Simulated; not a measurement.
Could BeCo exist in this structure?

Plane-wave DFT with scalar-relativistic PAW potentials. The crystal relaxes under PBE to Pm-3m with a = 2.593 Å, 8.72 Å³/atom. Collinear spin; the largest site moment is 0.43 μB.

```
Be Co
1.0
     2.59280    0.00000    0.00000
     0.00000    2.59280    0.00000
     0.00000    0.00000    2.59280
Be Co
1 1
Direct
  0.00000 0.00000 0.00000
  0.50000 0.50000 0.50000
```

Question: Test it against the elements, against displacements at the zone centre and against strain.

Answer:
- Energy over the elements: -0.298 eV/atom (PBE, standard states in the same functional, gases uncorrected)
- Optical modes at Γ: all 3 real, at 552 cm⁻¹ (LDA, no gap at this level, so no LO-TO term)
- Least eigenvalue of the elastic tensor: 171 GPa (LDA, smearing 0.20 eV on a cell relaxed with it; where the run has no gap this value hangs on mesh and smearing)

It passes all three tests. So it is a local minimum against everything tried and bound against the elements. Modes at other wave vectors, other structures and decomposition into other compounds weren't tested here. The modes and the tensor belong to cells relaxed at their own level (8.17 Å³/atom for the tensor), not to the cell shown; modes and shear constants soften as a cell grows, so the larger cell shown may fail a test that the smaller one passes.

Timing: 7 timed runs behind this took 0.78 s to 3 min of wall time each (median 33 s), on 1 to 4 threads of Arm Neoverse V1 (where recorded). For example: PBE cell relaxation (2 atoms), 33 s on one thread; LDA phonon run, 63 s on one thread; LDA elastic-constant run (2 atoms), 3 min on one thread. Each time covers all that its run computed. Some hosts were shared with other jobs. The program was a development build.
